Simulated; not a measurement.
## Sn$_{2}$Pt: checking dH/dP = V

The calculation used DFT r2SCAN, scalar-relativistic, plane waves, PAW. Settings: 500 eV cutoff, 12×12×12 k-mesh, Gaussian smearing of 0.10 eV, no spin polarisation.

Starting point, cell and atoms relaxed:

```yaml
crystal:
  lattice:
    - [0.00000, 3.24019, 3.24019]
    - [3.24019, 0.00000, 3.24019]
    - [3.24019, 3.24019, 0.00000]
  atoms:
    - { symbol: Sn, position: [0.25000, 0.25000, 0.25000] }
    - { symbol: Sn, position: [0.75000, 0.75000, 0.75000] }
    - { symbol: Pt, position: [0.00000, 0.00000, 0.00000] }
```

Cell and atoms were relaxed at each target pressure within the start's symmetry (Fm-3m), at zero temperature; other phases can be more stable under pressure. H = E + PV with P the target; E is the free energy at the smearing used, whose derivative the pressure is, per atom and counted from zero pressure.

Spin–orbit coupling is left out, which can shift energies with elements as heavy as these.

```
P (GPa) V (Å³/atom) E − E0 (meV) H − H0 (meV)
      0       22.679           0.0           0.0
      2       22.268           2.5         280.5
      5       21.729          14.2         692.3
     10       20.980          48.8        1358.3
     20       19.836         153.9        2630.0
     40       18.281         437.7        5001.9
```

Problem. Thermodynamics gives dH/dP = V along a relaxed path. Integrate V over P by the trapezoid rule and compare with the computed enthalpies.

Solution. With 1 eV/Å³ = 160.22 GPa, each step adds the mean volume times ΔP / 160.22:
| P (GPa) | ∫V dP (meV) | H − H0 (meV) | difference (meV) |
| --- | --- | --- | --- |
| 2 | 280.5 | 280.5 | 0.1 |
| 5 | 692.4 | 692.3 | 0.2 |
| 10 | 1358.9 | 1358.3 | 0.6 |
| 20 | 2632.6 | 2630.0 | 2.6 |
| 40 | 5011.7 | 5001.9 | 9.9 |

V(P) curves upward, so the trapezoid rule runs high; integrating a smooth curve through the same points (P as a polynomial of degree 4 in ln V) puts that excess at about 9.7 meV at 40 GPa, against the 9.9 meV found.

Problem. At 40 GPa, how much of the enthalpy change is stored energy and how much is the PV term?

Solution. E rises by 438 meV/atom and PV is 40 × 18.281 / 160.22 = 4564 meV/atom, so PV makes 91 % of ΔH. So between rival structures at high pressure a small difference in volume can outweigh the difference in energy: 1 % of this volume is worth 45.6 meV/atom at this pressure.

Problem. What bulk modulus do the lowest pressures give?

Solution. From the pressures that the runs reached, -1.93 GPa (23.117 Å³) and 2.00 GPa (22.268 Å³), B = −ΔP/Δln V = 3.93 / 0.0374 = 105 GPa, a mean over that range.

Cost: 7 of the runs behind this (inputs of 3 atoms) took 43 to 86 s of wall time each (median 72 s), on one thread of Arm Neoverse V1 or Arm Neoverse V2. Of these: r2SCAN cell relaxation, 86 s. Launch command: `dft run input.yaml --threads 1 --pin off --max-ram 2560MiB --backend cpu --events-out ev --progress --plain --runs-dir out`. The hosts were shared, and the program was a development build.
